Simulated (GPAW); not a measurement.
# WO3 (Pmmn) in GPAW: single point with PBE

Aim: the single point of WO3 with PBE.

Program: GPAW 26.7.0. These are calculated values, not measurements. Logs are shortened: lines on timing, memory, paths and dates and some standing lists are left out, and cuts for length are marked. The log counts tension as positive stress, the text compression.

## Step 1: The cell of the first run

Symmetry: Pmmn, No. 59, orthorhombic system. The conventional cell has a = 5.303 Å, b = 5.409 Å, c = 3.935 Å, α = 90.00°, β = 90.00°, γ = 90.00°. W (site symmetry mm2) has 5 O at 1.73 to 1.91 Å as nearest neighbours. Around O (site symmetry mm2) lie 1 W at 1.73 Å. Around O (site symmetry -1) lie 2 W at 1.91 Å.

## Step 2: Single point, PBE (strain = 0.02)

run.py reads:

```python
from ase.dft.bandgap import bandgap
from ase.io import read, write
from ase.units import GPa
from gpaw import GPAW, PW

atoms = read('WO3.xyz')

calc = GPAW(mode=PW(800),
            xc='PBE',
            kpts={'size': (4, 4, 5), 'gamma': True},
            occupations={'name': 'fermi-dirac', 'width': 0.05},
            nbands=55,
            convergence={'density': 1e-05, 'energy': 1e-05},
            maxiter=150,
            txt='gpaw.txt')
atoms.calc = calc
energy = atoms.get_potential_energy()
forces = atoms.get_forces()
stress = atoms.get_stress()
calc.write('gs.gpw')
write('result.traj', atoms)
print(f'Energy: {energy:.6f} eV')
print('Forces (eV/A):')
print(forces.round(4))
print('Stress (GPa):', (stress / GPa).round(3))
print('Fermi level:', round(calc.get_fermi_level(), 4), 'eV')
print(f'Gap: {bandgap(calc)[0]:.4f} eV, direct: {bandgap(calc, direct=True)[0]:.4f} eV')
```

WO3.xyz reads:

```xyz
8
Lattice="5.4091620000 0.0000000000 0.0000000000 0.0000000000 5.3031000000 0.0000000000 0.0000000000 0.0000000000 3.9348000000" Properties=species:S:1:pos:R:3 pbc="T T T"
W      0.0000000000      2.6515500000      0.2612707200
W      2.7045810000      0.0000000000      3.6735292800
O      0.0000000000      2.6515500000      1.9910088000
O      2.7045810000      0.0000000000      1.9437912000
O      1.3522905000      1.3257750000      0.0000000000
O      4.0568715000      1.3257750000      0.0000000000
O      4.0568715000      3.9773250000      0.0000000000
O      1.3522905000      3.9773250000      0.0000000000
```

Potentials or basis: GPAW PAW data sets (gpaw-data 1.2.1), pw.

Command:

```sh
> OMP_NUM_THREADS=1 python run.py
```

gpaw.txt:

```text
__  _  _
 | _ |_)|_||  |
 |__||  | ||/\| - 26.7.0

Input parameters:
  mode=PW(ecut=800.0),
  convergence={'density': 1e-05, 'energy': 1e-05},
  kpts=MonkhorstPack(size=(4, 4, 5), gamma=True),
  maxiter=150,
  nbands=55,
  occupations=Occupations(name='fermi-dirac', width=0.05),
  xc=XC(name='PBE')

Diagonalizing LCAO Hamiltonian
Converting LCAO to pw mode
    .------------.
   /|            |
  / |            |
 *  |   W        |
 | O|            |
 |  .------------.
 | W  O O    O  /
 |/  O     O   /
 *------------*

Atoms  # Å, Bohr magnetons
|   | symbol |        x |        y |        z |    initial magnetic moments |
|---|--------|----------|----------|----------|-----------------------------|
| 0 |      W | 0.000000 | 2.651550 | 0.261271 | ( 0.0000,  0.0000,  0.0000) |
| 1 |      W | 2.704581 | 0.000000 | 3.673529 | ( 0.0000,  0.0000,  0.0000) |
| 2 |      O | 0.000000 | 2.651550 | 1.991009 | ( 0.0000,  0.0000,  0.0000) |
| 3 |      O | 2.704581 | 0.000000 | 1.943791 | ( 0.0000,  0.0000,  0.0000) |
| 4 |      O | 1.352291 | 1.325775 | 0.000000 | ( 0.0000,  0.0000,  0.0000) |
| 5 |      O | 4.056871 | 1.325775 | 0.000000 | ( 0.0000,  0.0000,  0.0000) |
| 6 |      O | 4.056871 | 3.977325 | 0.000000 | ( 0.0000,  0.0000,  0.0000) |
| 7 |      O | 1.352291 | 3.977325 | 0.000000 | ( 0.0000,  0.0000,  0.0000) |

Unit cell  # Å
| periodic |        x |        y |        z |  lengths |    angles |
|----------|----------|----------|----------|----------|-----------|
|      yes | 5.409162 | 0.000000 | 0.000000 | 5.409162 | 90.000000 |
|      yes | 0.000000 | 5.303100 | 0.000000 | 5.303100 | 90.000000 |
|      yes | 0.000000 | 0.000000 | 3.934800 | 3.934800 | 90.000000 |

Number of symmetries: 4
Symmetry operations  # r_c * U_cc + t_c -> r_c
|   | kind |            matrix            |
|---|------|------------------------------|
| 0 |  E   |  1, 0, 0,  0, 1, 0,  0, 0, 1 |
| 1 |  σ   |  1, 0, 0,  0,-1, 0,  0, 0, 1 |
| 2 |  σ   | -1, 0, 0,  0, 1, 0,  0, 0, 1 |
| 3 |  C2  | -1, 0, 0,  0,-1, 0,  0, 0, 1 |

BZ-sampling:
  Number of BZ points: 80
  Number of IBZ points: 27

  Monkhorst-Pack size: [4, 4, 5]
  Monkhorst-Pack shift: [0.125, 0.125, 0.0]

K-points  # in reciprocal-cell coordinates
|     |                                coordinates |     weight |
|-----|--------------------------------------------|------------|
|   0 | (  0.00000000,   0.00000000,   0.00000000) | 0.01250000 |
|   1 | (  0.00000000,   0.00000000,   0.20000000) | 0.02500000 |
|   2 | (  0.00000000,   0.00000000,   0.40000000) | 0.02500000 |
|   3 | (  0.00000000,   0.25000000,   0.00000000) | 0.02500000 |
|   4 | (  0.00000000,   0.25000000,   0.20000000) | 0.05000000 |
|   5 | (  0.00000000,   0.25000000,   0.40000000) | 0.05000000 |
|   6 | (  0.00000000,   0.50000000,   0.00000000) | 0.01250000 |
|   7 | (  0.00000000,   0.50000000,   0.20000000) | 0.02500000 |
|   8 | (  0.00000000,   0.50000000,   0.40000000) | 0.02500000 |
|   9 | (  0.25000000,   0.00000000,   0.00000000) | 0.02500000 |
| ... |                                            |            |
|  26 | (  0.50000000,   0.50000000,   0.40000000) | 0.02500000 |

Plane wave coefficients: 5820
Cutoff: 800.0 eV

Spin-components: 1 (collinear spins)
Bands:           55
Projectors:      42
Spin-degeneracy: 2
Datatype:        complex128

Parallelization:
  kpt:    1
  domain: 1
  band:   1

Density:
  Valence electrons: 64.0
  Components: 1
  Grid points: [36 35 27]
  Charge: 0.0  # |e|

Potential:
  Grid points: [36 35 27]

species:
  W:
    name:    Tungsten
    Z:       74.0
    valence: 14
    core:    60
    charge:  0.0  # [|e|]
    compensation charges:
      type: gauss
      rc: 0.40  # [Å]
      lmax: 2
    cutoffs:
      filter: 2.36  # [Å]
      core: 3.02  # [Å]
    projectors
    | kind |    occ | energy [eV] | rcut [Å] |
    |------|--------|-------------|----------|
    |   5s |  2.000 |     -78.830 |    1.344 |
    |   6s |  2.000 |      -5.697 |    1.344 |
    |   5p |  6.000 |     -43.233 |    1.355 |
    |   6p |  0.000 |      -1.367 |    1.355 |
    |   5d |  4.000 |      -4.494 |    1.228 |
    |    d |        |      22.717 |    1.228 |

    Using partial waves for W as LCAO basis

  O:
    name:    Oxygen
    Z:       8.0
    valence: 6
    core:    2
    charge:  0.0  # [|e|]
    compensation charges:
      type: gauss
      rc: 0.21  # [Å]
      lmax: 2
    cutoffs:
      filter: 1.17  # [Å]
      core: 0.83  # [Å]
    projectors
    | kind |    occ | energy [eV] | rcut [Å] |
    |------|--------|-------------|----------|
    |   2s |  2.000 |     -23.961 |    0.688 |
    |   2p |  4.000 |      -9.029 |    0.598 |
    |    s |        |       3.251 |    0.688 |
    |    p |        |      18.182 |    0.598 |
    |    d |        |       0.000 |    0.619 |

    Using partial waves for O as LCAO basis

Reference energy: -889788.457117  # eV

eigensolver:
  PPCG
  Converge bands: occupied
  niter=2

density mixing:
  MSR1-Mixer
  Pratt-step length: 0.05
  Maximum mixing coefficient: 0.75
  Old densities: 10
  SVD Regularization: 0.005
  Good broyden scale: 1.0
  Trust region scale: 1.0
  Backstep threshold: 4.0
  History deletion threshold: 6.0
  Fourier metric: weight=20.0, sigma=0.015

occupation numbers:
  Fermi-Dirac:
    width: 0.0500  # eV

poisson solver:
  ecut: 6400.0  # eV

xc functional:
  name: PBE with 2 nearest neighbor stencil

convergence criteria:
- Maximum integral of absolute [dens]ity change: 1e-05 electrons / valence electron
- Maximum [total energy] change in last 3 cyles: 1e-05 eV / valence electron
- Maximum integral of absolute [eigenst]ate change: 4e-08 eV^2 / valence electron
maximum number of iterations: 150

SCF iterations
|iter     | |      energy | eigst |  dens |
|---------|-|-------------|-------|-------|
|iter:   1| |  -84.410285 | +0.29 |       |
|iter:   2| |  -80.426314 | -1.41 | -0.76 |
|iter:   3| |  -71.824880 | -0.62 | -0.82 |
|iter:   4| |  -71.702183 | -2.31 | -1.49 |
|iter:   5| |  -71.711721 | -2.64 | -1.70 |
|iter:   6| |  -71.696499 | -3.56 | -2.25 |
|iter:   7| |  -71.695612 | -4.60 | -2.86 |
|iter:   8| |  -71.695628 | -5.45 | -3.17 |
|iter:   9| |  -71.695633c| -6.65 | -3.69 |
|iter:  10| |  -71.695632c| -7.27 | -4.21 |
|iter:  11| |  -71.695631c| -7.88c| -4.55 |
|iter:  12| |  -71.695631c| -8.28c| -5.12c|

Converged in 12 steps
Energy contributions relative to reference atoms: (reference = -889788.457117)

Energy contributions:
  Kinetic:          55.170931
  Coulomb:         -71.422879
  Zero:              1.798301
  External:          0.000000
  Xc:              -57.241842
  Entropy:          -0.000286
  Spinorbit:         0.000000
  ----------------------------
  Free energy:     -71.695774
  Extrapolated:    -71.695631

dipole moment: (-35.568521, -34.871079, -44.110038)  # |e|*Ang

Fermi level: 3.368
Eigenvalues  # (at kpt = [0.000, 0.000, 0.000])
| band index |      eig [eV] | occ [0-2] |
|------------|---------------|-----------|
|          0 |       -71.625 |     2.000 |
|        ... |               |           |
|         24 |         0.343 |     2.000 |
|         25 |         1.389 |     2.000 |
|         26 |         1.411 |     2.000 |
|         27 |         1.494 |     2.000 |
|         28 |         1.861 |     2.000 |
|         29 |         1.893 |     2.000 |
[... 8 lines left out ...]
|         38 |         8.292 |     0.000 |
|         39 |         8.331 |     0.000 |
|        ... |               |           |
|         54 |        20.963 |     0.000 |

Gap: 0.558 eV
Transition (v -> c):
  (s=0, k=2, n=31, [0.00, 0.00, 0.40]) -> (s=0, k=0, n=32, [0.00, 0.00, 0.00])
Direct/indirect transitions are different
Direct gap: 0.565 eV
Transition at: (s=0, k=0, n=31, [0.00, 0.00, 0.00])

Forces  # eV/Ang
|        x |        y |        z |
|----------|----------|----------|
|  0.00000 |  0.00000 | -0.86409 |  # W    0
|  0.00000 |  0.00000 |  0.86406 |  # W    1
|  0.00000 |  0.00000 |  0.84008 |  # O    2
|  0.00000 |  0.00000 | -0.84005 |  # O    3
| -0.00002 | -0.00001 | -0.00001 |  # O    4
|  0.00002 | -0.00001 | -0.00001 |  # O    5
|  0.00002 |  0.00001 | -0.00001 |  # O    6
| -0.00002 |  0.00001 | -0.00001 |  # O    7

Stress tensor  # eV/Ang^3
|        x |         y |         z |
|----------|-----------|-----------|
| 0.009433 |  0.000000 |  0.000000 |
| 0.000000 | -0.008840 |  0.000000 |
| 0.000000 |  0.000000 | -0.048420 |

# Writing to gs.gpw (mode='')
```

It took 3 min on 1 thread of Arm Neoverse V2, shared host; peak memory 0.38 GiB.

What came out:

```
Free energy            : -71.6958 eV
Pressure               : 2.6 GPa
Largest force          : 0.864 eV/Å
Band gap on the k mesh : 0.56 eV, indirect (least direct gap 0.57 eV)
```

Forces in eV/Å, atoms in the order of the input:
```
W    0.000  0.000 -0.864
W    0.000  0.000  0.864
O    0.000  0.000  0.840
O    0.000  0.000 -0.840
O    0.000  0.000  0.000
O    0.000  0.000  0.000
O    0.000  0.000  0.000
O    0.000  0.000  0.000
```

Stress tensor (GPa, compression positive):
```
-1.51  0.00  0.00
 0.00  1.42  0.00
 0.00  0.00  7.76
```

Caveat: the density grid can change from cell to cell, which puts small steps into energies and stress; spin-orbit coupling is left out, which moves the levels of the heavy elements; an odd mesh through Γ misses points on the zone boundary, where band edges often lie; the cell was measured hot, at 1200 K.
